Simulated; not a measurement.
# Pb (P6_3/mmc): further runs

One crystal, Pb, is run at these levels: PBEsol; tasks: relaxation of cell and atoms.

All numbers are computed with an electronic-structure code; they aren't measurements. Logs are shortened: lines on timing, memory, paths and dates and some standing lists are left out, and cuts for length are marked.

**1. The crystal as given**

It takes space group P6_3/mmc (No. 194, hexagonal). Conventional cell: a = 3.480 Å, b = 3.480 Å, c = 5.590 Å, α = 90.00°, β = 90.00°, γ = 120.00°. Pb (site symmetry -6m2) is surrounded by 12 Pb at 3.44 to 3.48 Å.

This isn't the form of Pb at room conditions, which is fcc.

**2. Relaxation of cell and atoms, PBEsol, target pressure 20 GPa, at which the enthalpy is minimised**

Input file input.yaml:

```yaml
crystal:
  lattice:
    - [3.48, 0.0, 0.0]
    - [-1.74, 3.0137684052, 0.0]
    - [0.0, 0.0, 5.59]
  atoms:
    - { symbol: Pb, position: [0.6666666667, 0.3333333333, 0.75] }
    - { symbol: Pb, position: [0.3333333333, 0.6666666667, 0.25] }
kpoints:
  mp_grid: { grid: [9, 9, 5] }
scf:
  occupations: { method: fermi_dirac, width: 0.05 }
hamiltonian:
  xc: pbesol
  pseudopotentials: { kind: all_electron, lapw: { basis_error: 0.001 } }
output:
  forces: true
  stress: true
relax:
  f_tol: 0.01
  max_steps: 60
  cell: { p_target: 20.0 }
```

Potentials or basis: all-electron LAPW, scalar-relativistic.

The run is started by

```
$ dft run input.yaml --threads 1 --pin off --max-ram 3072MiB --backend cpu --events-out ev --progress --plain --runs-dir out
```

Output:

```text
Warning: RAYON_NUM_THREADS=1 ignored (pool sized by the plan → 1); use --threads N
The last accepted step is kept in <dir> (removed where the run ends without a failure and the disk answers)
LAPW: plane waves up to 6.761 Å⁻¹, error target 1.0e-3 eV per atom; small_component_spin mean_spin; Pb in spheres of 1.669 Å, 36 of its electrons in bands, Dirac shells [] (how accurate: hamiltonian.pseudopotentials.lapw.basis_error, Limitations)
Engine: dft, aarch64-unknown-linux-gnu
Pseudopotentials: kind: all_electron
Pseudopotential: Pb, LAPW, valence charge 36, lapw/all_electron/scalar/gaussian/Pb, Koelling and Harmon's equation, gaussian nucleus
Functional definition: PBEsol
  exchange = pbesol_x
  correlation = pbesol_c
Crystal: 2 atoms, lattice volume = 58.627 Å³
Basis set: ecut = 174.1746881991193 eV, 313 PW (Γ), exchange–correlation at level 2
Bands: 44, of which v1, the nominal top of the filled ones, is band 36 counted from 1 (35 counted from 0)
Symmetry: 24 space group operations
Space group: P63/mmc (ITA 194), of the structure as read, at distance tolerance 3.9e-5 Å
k-points: 36 of 405
Non-local potential: Pb, projectors of the file, none
Initial density: superposition of atomic densities (chi_scale 0.1, normalization cell)
Initial wavefunctions: plane waves of lowest kinetic energy (no species holds an atomic orbital)
Functional: x = pbesol(κ = 0.804, μ = 0.12345679012345678), c = pbesol(β = 0.046)
iter 1 solved again at ethr=1.39e-5 eV; its pass at ethr=1.00e-1 eV (dr2=1.00e-2 eV) is discarded
SCF iter   1: F=—  HF=-1135830.305335 eV  |F-HF|=—  |Δ(HF+E_count)|=         —  Δρ=4.36e-3  dr2=1.01e-2  ethr=1.39e-5  ⟨swp⟩=3.4  Hψ=10297  notcnv=0
preconditioner: auto → LDOS  [metal: Δε(μ)=0.111 eV  Ē_g=19.846 eV  σ=0.050 eV  W_gap=0.44  n_scr=22 (ndim 8)  ℏωp=25.7 eV  f_vac=0.021  D(μ)=1.12/eV (n_scr^D=2)  β→1.0]
iter 2 solved again at ethr=7.41e-7 eV; its pass at ethr=1.39e-5 eV (dr2=5.33e-4 eV) is discarded
SCF iter   2: F=—  HF=-1135830.292236 eV  |F-HF|=—  |Δ(HF+E_count)|=   1.31e-2  Δρ=1.18e-3  dr2=5.33e-4  ethr=7.41e-7  ⟨swp⟩=2.0  Hψ=8136  notcnv=0
SCF iter   3: F=—  HF=-1135830.274178 eV  |F-HF|=—  |Δ(HF+E_count)|=   1.81e-2  Δρ=8.21e-4  dr2=3.08e-4  ethr=7.41e-7  ⟨swp⟩=3.0  Hψ=5133  notcnv=0
SCF iter   4: F=—  HF=-1135830.273022 eV  |F-HF|=—  |Δ(HF+E_count)|=   1.16e-3  Δρ=2.97e-4  dr2=4.08e-5  ethr=4.27e-7  ⟨swp⟩=2.0  Hψ=4652  notcnv=0
SCF iter   5: F=—  HF=-1135830.273006 eV  |F-HF|=—  |Δ(HF+E_count)|=   1.63e-5  Δρ=7.52e-5  dr2=2.62e-6  ethr=5.67e-8  ⟨swp⟩=2.0  Hψ=4652  notcnv=0
SCF iter   6: F=-1135830.273009 eV  HF=-1135830.273009 eV  |F-HF|=2.84e-8  |Δ(HF+E_count)|=   2.34e-6  Δρ=8.87e-6  dr2=3.74e-8  ethr=3.63e-9  ⟨swp⟩=2.0  Hψ=4652  notcnv=0
SCF 1 converged in 6 iterations: F = -1135830.273009 eV  dr2 = 3.74e-8
relax step   1: F+E_penalty+E_count = -1135830.27300855 eV  Δ(F+E_penalty+E_count) = +0.000e0 eV  max|allowed force component| = 2.891e-18 eV/Å  Δτ_max = 0.0000 Å  P = +1.066 GPa  Ω = 58.627 Å³  (6 SCF iters, accepted)
Crystal: 2 atoms, lattice volume = 50.991 Å³
Basis set: ecut = 191.15692674442823 eV, 313 PW (Γ), exchange–correlation at level 2
Initial density: handed on by an earlier stage of this run
Initial wavefunctions: those handed on with the density
iter 1 solved again at ethr=7.38e-7 eV; its pass at ethr=1.00e-1 eV (dr2=5.31e-4 eV) is discarded
SCF iter   1: F=—  HF=-1135830.024674 eV  |F-HF|=—  |Δ(HF+E_count)|=         —  Δρ=9.44e-4  dr2=5.42e-4  ethr=7.38e-7  ⟨swp⟩=5.4  Hψ=9120  notcnv=0
preconditioner: auto → Kerker (q_TF=auto, 2.890 Å⁻¹)  [metal: Δε(μ)=0.067 eV  Ē_g=20.793 eV  σ=0.050 eV  W_gap=0.32  n_scr=22 (ndim 8)  ℏωp=27.5 eV  f_vac=0.005  D(μ)=1.04/eV (n_scr^D=2)]
SCF iter   2: F=—  HF=-1135830.024565 eV  |F-HF|=—  |Δ(HF+E_count)|=   1.09e-4  Δρ=7.20e-4  dr2=3.25e-4  ethr=7.38e-7  ⟨swp⟩=2.0  Hψ=4650  notcnv=0
SCF iter   3: F=—  HF=-1135830.024583 eV  |F-HF|=—  |Δ(HF+E_count)|=   1.84e-5  Δρ=4.27e-4  dr2=1.22e-4  ethr=4.51e-7  ⟨swp⟩=2.0  Hψ=4650  notcnv=0
SCF iter   4: F=—  HF=-1135830.024586 eV  |F-HF|=—  |Δ(HF+E_count)|=   2.24e-6  Δρ=1.72e-4  dr2=2.22e-5  ethr=1.69e-7  ⟨swp⟩=2.0  Hψ=4650  notcnv=0
SCF iter   5: F=—  HF=-1135830.024586 eV  |F-HF|=—  |Δ(HF+E_count)|=   5.61e-7  Δρ=5.54e-5  dr2=2.37e-6  ethr=3.08e-8  ⟨swp⟩=2.0  Hψ=4650  notcnv=0
SCF iter   6: F=—  HF=-1135830.024586 eV  |F-HF|=—  |Δ(HF+E_count)|=   2.59e-7  Δρ=2.21e-5  dr2=3.05e-7  ethr=3.29e-9  ⟨swp⟩=2.0  Hψ=4650  notcnv=0
iter 7 solved again at ethr=4.00e-11 eV; its pass at ethr=4.24e-10 eV (dr2=2.88e-8 eV) is discarded
SCF iter   7: F=-1135830.024586 eV  HF=-1135830.024586 eV  |F-HF|=6.75e-9  |Δ(HF+E_count)|=   6.98e-9  Δρ=6.32e-6  dr2=2.88e-8  ethr=4.00e-11  ⟨swp⟩=2.0  Hψ=7860  notcnv=0
SCF 2 converged in 7 iterations: F = -1135830.024586 eV  dr2 = 2.88e-8
relax step   2: F+E_penalty+E_count = -1135830.02458589 eV  Δ(F+E_penalty+E_count) = +2.484e-1 eV  max|allowed force component| = 0.000e0 eV/Å  Δτ_max = 0.0000 Å  P = +11.111 GPa  Ω = 50.991 Å³  (7 SCF iters, accepted)
Crystal: 2 atoms, lattice volume = 45.525 Å³
Basis set: ecut = 206.16773271502433 eV, 313 PW (Γ), exchange–correlation at level 2
iter 1 solved again at ethr=1.26e-6 eV; its pass at ethr=1.00e-1 eV (dr2=9.07e-4 eV) is discarded
SCF iter   1: F=—  HF=-1135829.444721 eV  |F-HF|=—  |Δ(HF+E_count)|=         —  Δρ=1.21e-3  dr2=8.87e-4  ethr=1.26e-6  ⟨swp⟩=5.1  Hψ=9186  notcnv=0
preconditioner: auto → Kerker (q_TF=auto, 2.945 Å⁻¹)  [metal: Δε(μ)=0.019 eV  Ē_g=21.464 eV  σ=0.050 eV  W_gap=0.09  n_scr=22 (ndim 8)  ℏωp=29.1 eV  f_vac=0.000  D(μ)=1.54/eV (n_scr^D=10)]
SCF iter   2: F=—  HF=-1135829.444410 eV  |F-HF|=—  |Δ(HF+E_count)|=   3.11e-4  Δρ=8.82e-4  dr2=4.81e-4  ethr=1.23e-6  ⟨swp⟩=2.0  Hψ=4647  notcnv=0
SCF iter   3: F=—  HF=-1135829.444334 eV  |F-HF|=—  |Δ(HF+E_count)|=   7.63e-5  Δρ=4.73e-4  dr2=1.44e-4  ethr=6.69e-7  ⟨swp⟩=2.0  Hψ=4647  notcnv=0
SCF iter   4: F=—  HF=-1135829.444302 eV  |F-HF|=—  |Δ(HF+E_count)|=   3.17e-5  Δρ=1.87e-4  dr2=2.36e-5  ethr=2.00e-7  ⟨swp⟩=2.0  Hψ=4647  notcnv=0
iter 5 solved again at ethr=1.74e-9 eV; its pass at ethr=3.27e-8 eV (dr2=1.25e-6 eV) is discarded
SCF iter   5: F=—  HF=-1135829.444297 eV  |F-HF|=—  |Δ(HF+E_count)|=   4.57e-6  Δρ=4.56e-5  dr2=1.25e-6  ethr=1.74e-9  ⟨swp⟩=2.0  Hψ=7854  notcnv=0
[... 29 lines left out ...]
iter 1 solved again at ethr=8.35e-10 eV; its pass at ethr=1.00e-1 eV (dr2=6.01e-7 eV) is discarded
SCF iter   1: F=—  HF=-1135829.680713 eV  |F-HF|=—  |Δ(HF+E_count)|=         —  Δρ=4.45e-5  dr2=1.41e-6  ethr=8.35e-10  ⟨swp⟩=5.9  Hψ=9498  notcnv=0
preconditioner: auto → Kerker (q_TF=auto, 2.927 Å⁻¹)  [metal: Δε(μ)=0.028 eV  Ē_g=21.256 eV  σ=0.050 eV  W_gap=0.14  n_scr=22 (ndim 8)  ℏωp=28.6 eV  f_vac=0.002  D(μ)=1.56/eV (n_scr^D=10)]
SCF iter   2: F=—  HF=-1135829.680713 eV  |F-HF|=—  |Δ(HF+E_count)|=   2.42e-8  Δρ=3.25e-5  dr2=7.71e-7  ethr=8.35e-10  ⟨swp⟩=2.0  Hψ=4647  notcnv=0
iter 3 solved again at ethr=5.71e-11 eV; its pass at ethr=8.35e-10 eV (dr2=4.11e-8 eV) is discarded
SCF iter   3: F=-1135829.680713 eV  HF=-1135829.680713 eV  |F-HF|=1.56e-8  |Δ(HF+E_count)|=   2.19e-7  Δρ=7.27e-6  dr2=4.11e-8  ethr=5.71e-11  ⟨swp⟩=2.0  Hψ=7856  notcnv=0
SCF 6 converged in 3 iterations: F = -1135829.680713 eV  dr2 = 4.11e-8
relax step   6: F+E_penalty+E_count = -1135829.68071288 eV  Δ(F+E_penalty+E_count) = +1.355e-3 eV  max|allowed force component| = 3.932e-17 eV/Å  Δτ_max = 0.0000 Å  P = +20.071 GPa  Ω = 47.202 Å³  (3 SCF iters, accepted)
Crystal: 2 atoms, lattice volume = 47.228 Å³
Basis set: ecut = 201.17967363761372 eV, 313 PW (Γ), exchange–correlation at level 2
iter 1 solved again at ethr=4.80e-10 eV; its pass at ethr=1.00e-1 eV (dr2=3.46e-7 eV) is discarded
SCF iter   1: F=—  HF=-1135829.684066 eV  |F-HF|=—  |Δ(HF+E_count)|=         —  Δρ=4.01e-5  dr2=1.19e-6  ethr=4.80e-10  ⟨swp⟩=5.9  Hψ=9571  notcnv=0
preconditioner: auto → Kerker (q_TF=auto, 2.927 Å⁻¹)  [metal: Δε(μ)=0.015 eV  Ē_g=21.252 eV  σ=0.050 eV  W_gap=0.07  n_scr=22 (ndim 8)  ℏωp=28.6 eV  f_vac=0.002  D(μ)=1.53/eV (n_scr^D=10)]
SCF iter   2: F=—  HF=-1135829.684066 eV  |F-HF|=—  |Δ(HF+E_count)|=   4.96e-8  Δρ=2.93e-5  dr2=6.50e-7  ethr=4.80e-10  ⟨swp⟩=2.0  Hψ=4647  notcnv=0
SCF iter   3: F=-1135829.684066 eV  HF=-1135829.684066 eV  |F-HF|=2.31e-8  |Δ(HF+E_count)|=   1.93e-7  Δρ=7.03e-6  dr2=3.91e-8  ethr=4.80e-10  ⟨swp⟩=2.2  Hψ=4655  notcnv=0
SCF 7 converged in 3 iterations: F = -1135829.684066 eV  dr2 = 3.91e-8
relax step   7: F+E_penalty+E_count = -1135829.68406610 eV  Δ(F+E_penalty+E_count) = -3.353e-3 eV  max|allowed force component| = 3.643e-17 eV/Å  Δτ_max = 0.0000 Å  P = +20.004 GPa  Ω = 47.228 Å³  (3 SCF iters, accepted)
iter 1 solved again at ethr=6.27e-11 eV; its pass at ethr=1.00e-1 eV (dr2=4.51e-8 eV) is discarded
SCF iter   1: F=—  HF=-1135829.684101 eV  |F-HF|=—  |Δ(HF+E_count)|=         —  Δρ=1.32e-5  dr2=4.09e-8  ethr=6.27e-11  ⟨swp⟩=8.4  Hψ=13742  notcnv=0  reapply=34
SCF iter   2: F=-1135829.684101 eV  HF=-1135829.684101 eV  |F-HF|=6.75e-9  |Δ(HF+E_count)|=   2.38e-7  Δρ=7.83e-6  dr2=2.19e-8  ethr=5.68e-11  ⟨swp⟩=2.0  Hψ=4647  notcnv=0
SCF 8 converged in 2 iterations: F = -1135829.684101 eV  dr2 = 2.19e-8
relax step   8: F+E_penalty+E_count = -1135829.68410125 eV  Δ(F+E_penalty+E_count) = -3.515e-5 eV  max|allowed force component| = 3.874e-17 eV/Å  Δτ_max = 0.0000 Å  P = +20.003 GPa  Ω = 47.228 Å³  stress off target by 1.86e-2 GPa  SCF on the basis re-selected at this cell (its energy is not comparable with the rows above)  (2 SCF iters)
basis re-selected at this cell: Δ(F+E_penalty+E_count) = -3.515e-5 eV, ΔP = -0.000 GPa vs the last step (what re-selecting the basis moved, after the strain that the cell walked since its last selection, with what the two solves' SCF thresholds leave and, on support functions, any second-order correction that the steps lacked; it is no measure of the basis error at this ecutwfc). This SCF's stress stands 1.86e-2 GPa from its target on what of the cell is left free (relax.cell.stress_tol is 5.00e-2 GPa) and its largest allowed force component is 3.87e-17 eV/Å (relax.f_tol is 1.00e-2 eV/Å): within both
SCF converged after 2 iterations
Free energy (F): -1135829.684101 eV
Harris-Foulkes:  -1135829.684101 eV  (|F-HF|=6.75e-9)
Internal energy: -1135829.672354 eV  (E = F + TS)
E sigma→0 (E₀):  -1135829.678228 eV
Entropy (-TS):   -0.011747 eV (-5.874 meV/atom)
Fermi energy:    20.825383 eV
--- Per-component energies (eV) ---
  E_band       = -4018.457199
  E_kinetic    = 1309481.252060
  E_xc         = -20859.936624
  E_electrostatic = -2424450.987789  (all electrons and nuclei)
  E_smearing   = -0.011747  (= −TS)
  E_closure    = 0.000000  (closes the sum)
  E_atoms      = -1135822.357311  (free atoms, spherical and without spin; not in F)
  Σ components = -1135829.684101   (vs F -1135829.684101, Δ=0.00e0)
  Basis errors (estimates in eV, not in F): energy 3.1e-4 per atom: plane waves 3.1e-4 (1.6e-4 summed), levels above the bands 8.7e-91, relativity 3.0e-8, radial functions 4.0e-6, core shells 5.7e-8; eigenvalues (radial functions only) 1.4e-5; not estimated: angular momenta, meshes, grids; target (lapw.basis_error) 1.0e-3; muffin-tin radii Pb 1.553 Å
--- Forces (eV/Å), atoms counted from 1 ---
  atom   1  Pb    -0.00000000    -0.00000000     0.00000000
  atom   2  Pb     0.00000000     0.00000000     0.00000000
  max |Σ_I F_I| component: 2.31e-18 eV/Å
--- Stress (GPa, compression-positive) ---
       19.995823      -0.000000       0.000000
        0.000000      19.995823       0.000000
        0.000000       0.000000      20.018611
  P = ⅓ Tr σ = 20.0034 GPa (200.034 kbar)
--- Relaxed structure (7 steps of the walk, 7 accepted, 1 SCFs on fresh bases) ---
  F+E_penalty+E_count = -1135829.68410125 eV   max|allowed force component| = 3.874e-17 eV/Å   (the final SCF, on the basis selected at the relaxed cell)
  cell:  # Å, volume = 47.2283 Å³
    - [3.1833044487094706, 5.521707692406651e-33, 7.89003170858591e-18]
    - [-1.5916522243547353, 2.756822520562419, -3.945015854292952e-18]
    - [1.2673930244475457e-17, 5.173114487314666e-33, 5.381648853305501]
  atoms:
    - { symbol: Pb, position: [0.6666666666666666, 0.3333333333333333, 0.75] }
    - { symbol: Pb, position: [0.3333333333333333, 0.6666666666666666, 0.25] }
```

Run time: 59 s. Hardware: 1 thread of Arm Neoverse V2, shared host; peak memory 0.32 GiB.

What came out:

| Quantity | Value |
| --- | --- |
| Free energy | -1135829.6841 eV |
| Relaxed volume | 23.61 Å³/atom |
| Relaxed cell | a = 3.183 Å, b = 3.183 Å, c = 5.382 Å, α = 90.00°, β = 90.00°, γ = 120.00° |
| Space group after relaxing (to 0.05 Å) | P6_3/mmc (No. 194) |
| Energy change on relaxing (the enthalpy is what falls) | +294.5 meV/atom |
| Ionic steps | 8 |
| Pressure after relaxing | 20.0 GPa |

The path:
```
step  energy change (eV)  largest force (eV/Å)  volume (Å³)
   1              0.0000                0.0000        58.63
   2              0.2484                0.0000        50.99
   3              0.8287                0.0000        45.52
   4              0.5704                0.0000        47.38
   5              0.5909                0.0000        47.21
   6              0.5923                0.0000        47.20
   7              0.5889                0.0000        47.23
   8              0.5889                0.0000        47.23
```

Final structure:
```
Pb
1.0
     3.18330    0.00000    0.00000
    -1.59165    2.75682    0.00000
     0.00000    0.00000    5.38165
Pb
2
Direct
  0.66667 0.33333 0.75000
  0.33333 0.66667 0.25000
```

Caveat: the volume moved by over 15 %.

**3. Relaxation of cell and atoms, PBEsol, target pressure 30 GPa, at which the enthalpy is minimised**

input.yaml: that of step 2 with these lines changed.

```diff
@@ -21,2 +21,2 @@
   max_steps: 60
-  cell: { p_target: 20.0 }
+  cell: { p_target: 30.0 }
```

Potentials or basis: all-electron LAPW, scalar-relativistic.

The run is started by

```
$ dft run input.yaml --threads 1 --pin off --max-ram 3072MiB --backend cpu --events-out ev --progress --plain --runs-dir out
```

It took 49 s on 1 thread of Arm Neoverse V2, shared host; peak memory 0.32 GiB.

The run converged. Its results:

```
Free energy                                            : -1135829.2152 eV
Relaxed volume                                         : 22.10 Å³/atom
Relaxed cell                                           : a = 3.124 Å, b = 3.124 Å, c = 5.228 Å, α = 90.00°, β = 90.00°, γ = 120.00°
Space group after relaxing (to 0.05 Å)                 : P6_3/mmc (No. 194)
Energy change on relaxing (the enthalpy is what falls) : +528.9 meV/atom
Ionic steps                                            : 7
Pressure after relaxing                                : 30.0 GPa
```

The path:
| step | energy change (eV) | largest force (eV/Å) | volume (Å³) |
| --- | --- | --- | --- |
| 1 | 0.0000 | 0.0000 | 58.63 |
| 2 | 0.2652 | 0.0000 | 50.80 |
| 3 | 1.0340 | 0.0000 | 44.33 |
| 4 | 1.0710 | 0.0000 | 44.12 |
| 5 | 1.0618 | 0.0000 | 44.17 |
| 6 | 1.0578 | 0.0000 | 44.19 |
| 7 | 1.0578 | 0.0000 | 44.19 |

Final structure:
```
CELL_PARAMETERS angstrom
3.12413 0.00000 0.00000
-1.56207 2.70558 0.00000
0.00000 0.00000 5.22813
ATOMIC_POSITIONS crystal
Pb 0.66667 0.33333 0.75000
Pb 0.33333 0.66667 0.25000
```

Caveat: the volume moved by over 15 %. Spin-orbit coupling is left out, which matters for the levels of Pb.

(Part 1 of 2 ends here.)
